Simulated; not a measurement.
Ca2NiN2: equation of state with PBE

Crystal: Ca2NiN2.

```
Ni Ca N
1.0
    -1.78603    1.78603    6.09727
     1.78603   -1.78603    6.09727
     1.78603    1.78603   -6.09727
Ni Ca N
1 2 2
Direct
  0.00000 0.00000 0.00000
  0.65319 0.65319 0.00000
  0.34681 0.34681 0.00000
  0.85669 0.85669 0.00000
  0.14331 0.14331 0.00000
```

| Quantity | Value |
| --- | --- |
| Program | unnamed code |
| Task | equation of state |
| Functional | PBE |
| Potentials or basis | built-in PAW |
| Cutoff | 420 eV |
| Density cutoff | 1680 eV |
| k mesh | 10 × 10 × 10 |
| Occupations | fermi-dirac, width 0.05 eV |
| Spin | collinear spin, ferromagnetic start |
| Starting moments | [1.0, 0.0, 0.0, 0.0, 0.0] μB |

```json
{
 "Equilibrium volume": "15.61 Å³/atom",
 "Bulk modulus at fixed shape and positions": "100 GPa",
 "Pressure derivative of the bulk modulus": "4.2"
}
```

Energy against volume, from the lowest point:
```tsv
volume (Å³/atom)	energy (meV/atom)
14.626	21.68
14.937	9.75
15.249	2.68
15.560	0.00
15.871	1.28
16.182	6.10
16.493	14.14
```

All runs of the series together: 2.7 min on 2 threads of Intel(R) Xeon(R) Processor @ 2.70GHz (shared host).

Caveat: the cell was scaled at fixed shape and fractional positions, which overstates the stiffness of a crystal with free parameters, most of all of layers and chains.
